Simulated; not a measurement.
A crystal relaxed with r2SCAN in a PAW code has space group R3m:H (No. 160) and a = 4.159 Å, c = 20.590 Å.

```
atom  site       x       y       z
  Zn    3a  0.3333  0.6667  0.1671
  Xx    3a  0.6667  0.3333  0.3315
  Se    3a  0.6667  0.3333  0.2031
  Se    3a  0.3333  0.6667  0.0483
```

With r2SCAN the gap is 1.20 eV and direct, at Γ. PBE gives a direct gap of 0.69 eV at Γ. With LDA the gap is 0.43 eV and direct, at Γ. Meshes: r2SCAN 8×8×8, PBE 8×8×8, LDA 8×8×8.

Task: Which element is Xx?
A. Hg
B. Cd
C. Mg

Result: B. Xx is Cd: ZnCdSe₂ (R3m) from a database of computed structures. Around Zn lie 4 Se at 2.44–2.51 Å; around Cd lie 4 Se at 2.61–2.64 Å; around Se lie 3 Zn at 2.51 Å and 1 Cd at 2.64 Å; around Se lie 1 Zn at 2.44 Å and 3 Cd at 2.61 Å.

Calculated for a static, non-magnetic cell.

The runs are scalar-relativistic, without spin-orbit coupling.

Run times: 5 timed runs behind this (inputs of 4 atoms) needed 13 to 72 s of wall time each (median 20 s), on 2 threads of Arm Neoverse V2. The hosts were shared, so the times are rough. The program was a development build.
